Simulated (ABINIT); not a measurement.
## NbB2: single point with r2SCAN

NbB2:

```
Nb B
1.0
     3.08600    0.00000    0.00000
    -1.54300    2.67255    0.00000
     0.00000    0.00000    3.30600
Nb B
1 2
Direct
  0.00000 0.00000 0.00000
  0.66667 0.33333 0.50000
  0.33333 0.66667 0.50000
```

```json
{"Program": "ABINIT 10.8.3 (patched build)", "Task": "single point", "Functional": "r2SCAN", "Potentials or basis": "unnamed-code NC r2SCAN", "Cutoff": "1415 eV", "k mesh": "10 × 10 × 8", "Occupations": "fermi-dirac, width 0.05 eV", "Spin": "no spin polarisation"}
```

```yaml
Pressure: 5.5 GPa
Band_gap_on_the_k_mesh: none (metal or under the smearing width)
Valence_electrons_inside_the_program's_atomic_spheres: Nb 9.47; B 2.81
```

Stress tensor (GPa, compression positive):
```
5.74 0.00 0.00
0.00 5.74 0.00
0.00 0.00 4.98
```

Levels at points of the mesh, in eV from the Fermi level:
```
           k point  band 7  band 8  band 9  band 10  band 11  band 12
(0.00, 0.00, 0.00)   -4.56   -4.50   -3.42     1.37     1.37     3.41
(0.50, 0.00, 0.00)   -5.58   -4.71   -4.52     0.36     1.82     2.77
(0.00, 0.00, 0.50)   -2.06   -2.06   -1.85    -1.85    -1.21    -1.21
(0.50, 0.00, 0.50)   -6.65   -6.19   -3.69     2.33     3.15     3.69
```

It took 3.8 min on 4 MPI ranks on Arm Neoverse V1 (shared host), peak memory 0.68 GiB a rank.
